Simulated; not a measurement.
## AlAs: band structure with r2SCAN

The system is AlAs.

```
As Al
1.0
     0.00000    2.83040    2.83040
     2.83040    0.00000    2.83040
     2.83040    2.83040    0.00000
As Al
1 1
Direct
  0.75000 0.75000 0.75000
  0.00000 0.00000 0.00000
```

```json
{"Program": "unnamed code", "Task": "band structure", "Functional": "r2SCAN", "Potentials or basis": "all-electron LAPW, scalar-relativistic", "Cutoff": "257 eV (chosen from the basis error)", "Basis error allowed": "0.001 eV/atom", "k mesh": "8 × 8 × 8", "Occupations": "fermi-dirac, width 0.05 eV", "Spin": "no spin polarisation"}
```

| Item | Value |
| --- | --- |
| Pressure | 0.7 GPa |
| Band gap on the k mesh | 1.80 eV, indirect (least direct gap 2.71 eV) |
| Band gap along the path | 1.80 eV, indirect (least direct gap 2.71 eV) |

Levels at the corners of the path, in eV from the valence-band top:
```
point  band 14  band 15  band 16  band 17  band 18  band 19  band 20  band 21
    Γ   -12.33     0.00     0.00     0.00     2.71     4.72     4.72     4.72
    X   -10.26    -5.54    -2.25    -2.25     1.80     2.69    11.21    11.21
    W   -10.23    -5.17    -3.27    -2.88     4.73     6.19     6.31     6.57
    K   -10.29    -5.27    -3.50    -1.86     2.63     5.45     8.83     9.10
    Γ   -12.33     0.00     0.00     0.00     2.71     4.72     4.72     4.72
    L   -10.84    -5.70    -0.85    -0.85     2.66     5.12     5.12     8.41
    U   -10.29    -5.27    -3.50    -1.86     2.63     5.45     8.83     9.10
    W   -10.23    -5.17    -3.27    -2.88     4.73     6.19     6.31     6.57
```

Run time: 45 s on 1 thread of Intel(R) Xeon(R) Processor @ 2.50GHz (Skylake/Cascade Lake) (shared host), peak memory 0.33 GiB.

r2SCAN opens gaps a little over a GGA but as a rule still falls short of measured ones.
